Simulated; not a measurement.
# HgSe (F-43m): a series of runs

One crystal, HgSe, is run at these levels: revPBE+D4, PBE; tasks: relaxation of cell and atoms, single point.

Program: an electronic-structure code. These are calculated values, not measurements. Logs are shortened: lines on timing, memory, paths and dates and some standing lists are left out, and cuts for length are marked.

### Step 1. Starting point

The structure is cubic, space group F-43m (No. 216). Conventional cell: a = 6.078 Å, b = 6.078 Å, c = 6.078 Å, α = 90.00°, β = 90.00°, γ = 90.00°. Hg (site symmetry -43m) is surrounded by 4 Se at 2.63 Å. Around Se (site symmetry -43m) lie 4 Hg at 2.63 Å.

### Step 2. Relaxation of cell and atoms, revPBE+D4

The input, input.yaml:

```yaml
crystal:
  lattice:
    - [0.0, 3.039, 3.039]
    - [3.039, 0.0, 3.039]
    - [3.039, 3.039, 0.0]
  atoms:
    - { symbol: Hg, position: [0.0, 0.0, 0.0] }
    - { symbol: Se, position: [0.75, 0.75, 0.75] }
kpoints:
  mp_grid: { grid: [8, 8, 8] }
scf:
  occupations: { method: fermi_dirac, width: 0.05 }
hamiltonian:
  xc: revpbe
  dispersion: d4
  pseudopotentials: { kind: all_electron, lapw: { basis_error: 0.001 } }
output:
  forces: true
  stress: true
relax:
  f_tol: 0.02
  max_steps: 60
  cell: {}
```

Potentials or basis: all-electron LAPW, scalar-relativistic.

Started as:

```
> dft run input.yaml --threads 1 --pin off --max-ram 3072MiB --backend cpu --events-out ev --progress --plain --runs-dir out
```

Output:

```text
Warning: RAYON_NUM_THREADS=1 ignored (pool sized by the plan → 1); use --threads N
The last accepted step is kept in <dir> (removed where the run ends without a failure and the disk answers)
LAPW: plane waves up to 8.873 Å⁻¹, error target 1.0e-3 eV per atom; small_component_spin mean_spin; Se in spheres of 1.222 Å, 24 of its electrons in bands, Dirac shells []; Hg in spheres of 1.330 Å, 44 of its electrons in bands, Dirac shells [] (how accurate: hamiltonian.pseudopotentials.lapw.basis_error, Limitations)
Engine: dft, aarch64-unknown-linux-gnu
Pseudopotentials: kind: all_electron
Pseudopotential: Hg, LAPW, valence charge 44, lapw/all_electron/scalar/gaussian/Hg, Koelling and Harmon's equation, gaussian nucleus
Pseudopotential: Se, LAPW, valence charge 24, lapw/all_electron/scalar/gaussian/Se, Koelling and Harmon's equation, gaussian nucleus
Functional definition: revPBE
  parameter kappa = 1.245
  parameter beta = 0.06672455060314922
  exchange = pbe_x(kappa = kappa, mu = beta*pi^2/3)
  correlation = pbe_c(beta = beta)
Crystal: 2 atoms, lattice volume = 56.133 Å³
Basis set: ecut = 299.9668178353881 eV, 645 PW (Γ), exchange–correlation at level 2
Bands: 41, of which v1, the nominal top of the filled ones, is band 34 counted from 1 (33 counted from 0)
Symmetry: 24 space group operations
Space group: F-43m (ITA 216), of the structure as read, at distance tolerance 3.8e-5 Å
k-points: 29 of 512 (time reversal used)
Non-local potential: Hg, projectors of the file, none
Non-local potential: Se, projectors of the file, none
Initial density: superposition of atomic densities (chi_scale 0.1, normalization cell, long waves kept (reshape's long-wave potential 0.00 eV rms))
Initial wavefunctions: plane waves of lowest kinetic energy (no species holds an atomic orbital)
Functional: x = revpbe(κ = 1.245, μ = 0.2195149727645171), c = pbe(β = 0.06672455060314922)
iter 1 solved again at ethr=1.21e-3 eV; its pass at ethr=1.00e-1 eV (dr2=8.20e-1 eV) is discarded
SCF iter   1: F=—  HF=-599972.033452 eV  |F-HF|=—  |Δ(HF+E_count)|=         —  Δρ=2.69e-2  dr2=8.21e-1  ethr=1.21e-3  ⟨swp⟩=2.0  Hψ=7342  notcnv=0
preconditioner: auto → none  [insulator: Δε(μ)=0.757 eV  Ē_g=13.415 eV  σ=0.050 eV  W_gap=0.76  n_scr=14 (ndim 8)  ℏωp=21.0 eV  f_vac=0.332  D(μ)=0.06/eV (n_scr^D=0)  ε∞_Penn≈3.5]
iter 2 solved again at ethr=4.38e-5 eV; its pass at ethr=1.21e-3 eV (dr2=2.98e-2 eV) is discarded
SCF iter   2: F=—  HF=-599971.764061 eV  |F-HF|=—  |Δ(HF+E_count)|=   2.69e-1  Δρ=7.30e-3  dr2=2.98e-2  ethr=4.38e-5  ⟨swp⟩=2.0  Hψ=6147  notcnv=0
SCF iter   3: F=—  HF=-599971.721939 eV  |F-HF|=—  |Δ(HF+E_count)|=   4.21e-2  Δρ=4.29e-3  dr2=9.09e-3  ethr=4.38e-5  ⟨swp⟩=2.1  Hψ=3653  notcnv=0
SCF iter   4: F=—  HF=-599971.722844 eV  |F-HF|=—  |Δ(HF+E_count)|=         —  Δρ=1.27e-3  dr2=6.75e-4  ethr=1.34e-5  ⟨swp⟩=2.0  Hψ=3477  notcnv=0
the basis was enlarged: its passes take 46.0 KiB over the memory plan, 1 of 1 planned eigensolver slots
SCF iter   5: F=—  HF=-599971.723100 eV  |F-HF|=—  |Δ(HF+E_count)|=   2.56e-4  Δρ=1.83e-4  dr2=1.12e-5  ethr=9.93e-7  ⟨swp⟩=3.0  Hψ=3530  notcnv=0
SCF iter   6: F=—  HF=-599971.723119 eV  |F-HF|=—  |Δ(HF+E_count)|=   1.96e-5  Δρ=5.14e-5  dr2=1.49e-6  ethr=1.65e-8  ⟨swp⟩=3.0  Hψ=3580  notcnv=0
SCF iter   7: F=-599971.723124 eV  HF=-599971.723124 eV  |F-HF|=3.70e-7  |Δ(HF+E_count)|=   4.66e-6  Δρ=1.31e-5  dr2=8.47e-8  ethr=2.19e-9  ⟨swp⟩=3.0  Hψ=3691  notcnv=0
SCF 1 converged in 7 iterations: F = -599971.723124 eV  dr2 = 8.47e-8
relax step   1: F+E_penalty+E_count = -599971.72312444 eV  Δ(F+E_penalty+E_count) = +0.000e0 eV  max|allowed force component| = 1.480e-16 eV/Å  Δτ_max = 0.0000 Å  P = +2.353 GPa  Ω = 56.133 Å³  (7 SCF iters, accepted)
Crystal: 2 atoms, lattice volume = 59.389 Å³
Basis set: ecut = 288.90225028405746 eV, 645 PW (Γ), exchange–correlation at level 2
Initial density: handed on by an earlier stage of this run
Initial wavefunctions: those handed on with the density
iter 1 solved again at ethr=1.55e-7 eV; its pass at ethr=1.00e-1 eV (dr2=1.06e-4 eV) is discarded
SCF iter   1: F=—  HF=-599971.739568 eV  |F-HF|=—  |Δ(HF+E_count)|=         —  Δρ=3.06e-4  dr2=1.01e-4  ethr=1.55e-7  ⟨swp⟩=4.4  Hψ=6365  notcnv=0
preconditioner: auto → none  [insulator: Δε(μ)=0.624 eV  Ē_g=13.513 eV  σ=0.050 eV  W_gap=0.78  n_scr=14 (ndim 8)  ℏωp=20.4 eV  f_vac=0.352  D(μ)=0.07/eV (n_scr^D=0)  ε∞_Penn≈3.3]
SCF iter   2: F=—  HF=-599971.739588 eV  |F-HF|=—  |Δ(HF+E_count)|=   1.97e-5  Δρ=1.52e-4  dr2=1.81e-5  ethr=1.48e-7  ⟨swp⟩=2.4  Hψ=3463  notcnv=0
SCF iter   3: F=—  HF=-599971.739606 eV  |F-HF|=—  |Δ(HF+E_count)|=   1.83e-5  Δρ=6.28e-5  dr2=4.82e-6  ethr=2.66e-8  ⟨swp⟩=3.0  Hψ=3557  notcnv=0
iter 4 solved again at ethr=2.35e-10 eV; its pass at ethr=7.09e-9 eV (dr2=1.60e-7 eV) is discarded
SCF iter   4: F=—  HF=-599971.739606 eV  |F-HF|=—  |Δ(HF+E_count)|=   7.03e-7  Δρ=1.54e-5  dr2=1.60e-7  ethr=2.35e-10  ⟨swp⟩=2.0  Hψ=5944  notcnv=0
SCF iter   5: F=-599971.739606 eV  HF=-599971.739606 eV  |F-HF|=6.20e-8  |Δ(HF+E_count)|=   2.67e-7  Δρ=4.99e-6  dr2=1.67e-8  ethr=2.35e-10  ⟨swp⟩=3.0  Hψ=3598  notcnv=0
SCF 2 converged in 5 iterations: F = -599971.739606 eV  dr2 = 1.67e-8
relax step   2: F+E_penalty+E_count = -599971.73960584 eV  Δ(F+E_penalty+E_count) = -1.648e-2 eV  max|allowed force component| = 1.295e-16 eV/Å  Δτ_max = 0.0000 Å  P = -0.566 GPa  Ω = 59.389 Å³  (5 SCF iters, accepted)
Crystal: 2 atoms, lattice volume = 58.729 Å³
Basis set: ecut = 291.0634272961208 eV, 645 PW (Γ), exchange–correlation at level 2
iter 1 solved again at ethr=6.11e-9 eV; its pass at ethr=1.00e-1 eV (dr2=4.15e-6 eV) is discarded
SCF iter   1: F=—  HF=-599971.740888 eV  |F-HF|=—  |Δ(HF+E_count)|=         —  Δρ=6.33e-5  dr2=4.49e-6  ethr=6.11e-9  ⟨swp⟩=5.2  Hψ=6456  notcnv=0
preconditioner: auto → none  [insulator: Δε(μ)=0.631 eV  Ē_g=13.572 eV  σ=0.050 eV  W_gap=0.77  n_scr=14 (ndim 8)  ℏωp=20.6 eV  f_vac=0.350  D(μ)=0.07/eV (n_scr^D=0)  ε∞_Penn≈3.3]
SCF iter   2: F=—  HF=-599971.740888 eV  |F-HF|=—  |Δ(HF+E_count)|=   1.55e-7  Δρ=2.94e-5  dr2=6.47e-7  ethr=6.11e-9  ⟨swp⟩=2.0  Hψ=3453  notcnv=0
SCF iter   3: F=—  HF=-599971.740889 eV  |F-HF|=—  |Δ(HF+E_count)|=   4.00e-7  Δρ=1.30e-5  dr2=1.91e-7  ethr=9.52e-10  ⟨swp⟩=3.0  Hψ=3524  notcnv=0
iter 4 solved again at ethr=9.44e-12 eV; its pass at ethr=2.80e-10 eV (dr2=6.42e-9 eV) is discarded
SCF iter   4: F=-599971.740889 eV  HF=-599971.740889 eV  |F-HF|=3.38e-9  |Δ(HF+E_count)|=   1.05e-8  Δρ=3.23e-6  dr2=6.43e-9  ethr=9.44e-12  ⟨swp⟩=2.0  Hψ=5938  notcnv=0
SCF 3 converged in 4 iterations: F = -599971.740889 eV  dr2 = 6.43e-9
relax step   3: F+E_penalty+E_count = -599971.74088862 eV  Δ(F+E_penalty+E_count) = -1.283e-3 eV  max|allowed force component| = 1.249e-16 eV/Å  Δτ_max = 0.0000 Å  P = -0.051 GPa  Ω = 58.729 Å³  (4 SCF iters, accepted)
Crystal: 2 atoms, lattice volume = 58.667 Å³
Basis set: ecut = 291.26605546079065 eV, 645 PW (Γ), exchange–correlation at level 2
iter 1 solved again at ethr=8.00e-11 eV; its pass at ethr=1.00e-1 eV (dr2=5.44e-8 eV) is discarded
SCF iter   1: F=—  HF=-599971.740899 eV  |F-HF|=—  |Δ(HF+E_count)|=         —  Δρ=7.86e-6  dr2=4.90e-8  ethr=8.00e-11  ⟨swp⟩=5.2  Hψ=6342  notcnv=0
preconditioner: auto → none  [insulator: Δε(μ)=0.632 eV  Ē_g=13.578 eV  σ=0.050 eV  W_gap=0.77  n_scr=14 (ndim 8)  ℏωp=20.6 eV  f_vac=0.349  D(μ)=0.07/eV (n_scr^D=0)  ε∞_Penn≈3.3]
SCF iter   2: F=-599971.740899 eV  HF=-599971.740899 eV  |F-HF|=1.93e-8  |Δ(HF+E_count)|=   1.33e-7  Δρ=4.26e-6  dr2=1.35e-8  ethr=7.21e-11  ⟨swp⟩=3.0  Hψ=3506  notcnv=0
SCF 4 converged in 2 iterations: F = -599971.740899 eV  dr2 = 1.35e-8
relax step   4: F+E_penalty+E_count = -599971.74089866 eV  Δ(F+E_penalty+E_count) = -1.004e-5 eV  max|allowed force component| = 1.064e-16 eV/Å  Δτ_max = 0.0000 Å  P = -0.001 GPa  Ω = 58.667 Å³  (2 SCF iters, accepted)
iter 1 solved again at ethr=1.98e-11 eV; its pass at ethr=1.00e-1 eV (dr2=1.35e-8 eV) is discarded
SCF iter   1: F=—  HF=-599971.740900 eV  |F-HF|=—  |Δ(HF+E_count)|=         —  Δρ=4.26e-6  dr2=1.35e-8  ethr=1.98e-11  ⟨swp⟩=3.2  Hψ=5738  notcnv=0
SCF iter   2: F=-599971.740899 eV  HF=-599971.740899 eV  |F-HF|=7.80e-9  |Δ(HF+E_count)|=   1.48e-7  Δρ=2.35e-6  dr2=3.99e-9  ethr=1.98e-11  ⟨swp⟩=3.0  Hψ=3540  notcnv=0
SCF 5 converged in 2 iterations: F = -599971.740899 eV  dr2 = 3.99e-9
relax step   5: F+E_penalty+E_count = -599971.74089944 eV  Δ(F+E_penalty+E_count) = -7.802e-7 eV  max|allowed force component| = 1.110e-16 eV/Å  Δτ_max = 0.0000 Å  P = -0.001 GPa  Ω = 58.667 Å³  stress off target by 1.48e-3 GPa  SCF on the basis re-selected at this cell (its energy is not comparable with the rows above)  (2 SCF iters)
basis re-selected at this cell: Δ(F+E_penalty+E_count) = -7.802e-7 eV, ΔP = -0.000 GPa vs the last step (what re-selecting the basis moved, after the strain that the cell walked since its last selection, with what the two solves' SCF thresholds leave and, on support functions, any second-order correction that the steps lacked; it is no measure of the basis error at this ecutwfc). This SCF's stress stands 1.48e-3 GPa from its target on what of the cell is left free (relax.cell.stress_tol is 5.00e-2 GPa) and its largest allowed force component is 1.11e-16 eV/Å (relax.f_tol is 2.00e-2 eV/Å): within both
SCF converged after 2 iterations
Free energy (F): -599971.740899 eV
Harris-Foulkes:  -599971.740899 eV  (|F-HF|=7.80e-9)
Internal energy: -599971.740258 eV  (E = F + TS)
E sigma→0 (E₀):  -599971.740579 eV
Entropy (-TS):   -0.000641 eV (-0.321 meV/atom)
Fermi energy:    9.827003 eV
--- Per-component energies (eV) ---
  E_band       = -6554.403245
  E_kinetic    = 678449.782693
  E_xc         = -12546.586947
  E_electrostatic = -1265873.836128  (all electrons and nuclei)
  E_disp       = -1.099877  (pairwise vdW)
  E_smearing   = -0.000641  (= −TS)
  E_closure    = 0.000000  (closes the sum)
  E_atoms      = -599967.201613  (free atoms, spherical and without spin; not in F)
  Σ components = -599971.740899   (vs F -599971.740899, Δ=0.00e0)
  Basis errors (estimates in eV, not in F): energy 4.2e-4 per atom: plane waves 3.8e-4 (2.2e-4 summed), levels above the bands 1.2e-89, relativity 4.9e-8, radial functions 3.3e-5, core shells 5.7e-8; eigenvalues (radial functions only) 7.6e-7; not estimated: angular momenta, meshes, grids; target (lapw.basis_error) 1.0e-3; muffin-tin radii Se 1.241 Å, Hg 1.350 Å
--- Forces (eV/Å), atoms counted from 1 ---
  atom   1  Hg     0.00000000     0.00000000    -0.00000000
  atom   2  Se    -0.00000000     0.00000000     0.00000000
  max |Σ_I F_I| component: 2.78e-17 eV/Å
--- Stress (GPa, compression-positive) ---
       -0.001484      -0.000000      -0.000000
       -0.000000      -0.001484       0.000000
       -0.000000       0.000000      -0.001484
  P = ⅓ Tr σ = -0.0015 GPa (-0.015 kbar)
--- Relaxed structure (4 steps of the walk, 4 accepted, 1 SCFs on fresh bases) ---
  F+E_penalty+E_count = -599971.74089944 eV   max|allowed force component| = 1.110e-16 eV/Å   (the final SCF, on the basis selected at the relaxed cell)
  cell:  # Å, volume = 58.6674 Å³
    - [-1.0906733634266116e-32, 3.08405682073216, 3.08405682073216]
    - [3.08405682073216, -1.4983304647002664e-32, 3.08405682073216]
    - [3.08405682073216, 3.08405682073216, -7.948506632112103e-33]
  atoms:
    - { symbol: Hg, position: [6.548626552155786e-34, -2.5349522137377227e-34, -8.449840712459089e-35] }
    - { symbol: Se, position: [0.75, 0.75, 0.75] }
```

Run time: 68 s. Hardware: 1 thread of Arm Neoverse V1, shared host; peak memory 0.34 GiB.

What came out:

- Free energy: -599971.7409 eV
- Relaxed volume: 29.33 Å³/atom
- Relaxed cell: a = 4.362 Å, b = 4.362 Å, c = 4.362 Å, α = 60.00°, β = 60.00°, γ = 60.00°
- Space group after relaxing (to 0.05 Å): F-43m (No. 216)
- Energy gained by relaxing: 8.9 meV/atom
- Ionic steps: 5
- Pressure after relaxing: 0.0 GPa

The path:
```
step  energy change (eV)  largest force (eV/Å)  volume (Å³)
   1              0.0000                0.0000        56.13
   2             -0.0165                0.0000        59.39
   3             -0.0178                0.0000        58.73
   4             -0.0178                0.0000        58.67
   5             -0.0178                0.0000        58.67
```

Final structure:
```xyz
2
Lattice="0.0000 3.0841 3.0841 3.0841 0.0000 3.0841 3.0841 3.0841 0.0000" Properties=species:S:1:pos:R:3 pbc="T T T"
Hg    0.0000    0.0000    0.0000
Se    4.6261    4.6261    4.6261
```

### Step 3. Single point, PBE

The input, input.yaml:

```yaml
crystal:
  lattice:
    - [0.0, 3.039, 3.039]
    - [3.039, 0.0, 3.039]
    - [3.039, 3.039, 0.0]
  atoms:
    - { symbol: Hg, position: [0.0, 0.0, 0.0] }
    - { symbol: Se, position: [0.75, 0.75, 0.75] }
kpoints:
  mp_grid: { grid: [8, 8, 8] }
scf:
  occupations: { method: gaussian, width: 0.021 }
hamiltonian:
  xc: pbe
  pseudopotentials: { kind: all_electron, lapw: { basis_error: 0.001 } }
output:
  forces: true
  stress: true
  eigenvalues: true
```

Potentials or basis: all-electron LAPW, scalar-relativistic.

Started as:

```
> dft run input.yaml --threads 1 --pin off --max-ram 3072MiB --backend cpu --events-out ev --progress --plain --runs-dir out
```

It took 20 s on 1 thread of Intel Xeon Platinum 8175M at 2.50GHz (Skylake/Cascade Lake), shared host; peak memory 0.37 GiB.

Results (log left out):

- Free energy: -599955.8752 eV
- Pressure: 4.7 GPa
- Band gap on the k mesh: none (metal or under the smearing width)

Levels at points of the mesh, in eV from the Fermi level:
| k point | band 30 | band 31 | band 32 | band 33 | band 34 | band 35 | band 36 | band 37 | band 38 | band 39 |
| --- | --- | --- | --- | --- | --- | --- | --- | --- | --- | --- |
| (0.00, 0.00, 0.00) | -6.44 | -6.44 | -0.94 | -0.01 | -0.01 | -0.01 | 5.49 | 5.49 | 5.49 | 8.51 |
| (0.00, 0.00, -0.50) | -6.39 | -6.11 | -5.53 | -0.98 | -0.98 | 1.12 | 6.26 | 6.26 | 6.99 | 9.21 |
| (0.00, -0.50, -0.50) | -6.33 | -6.07 | -5.10 | -2.32 | -2.32 | 2.79 | 3.00 | 8.45 | 9.86 | 9.86 |

[end of part 1 of 2]
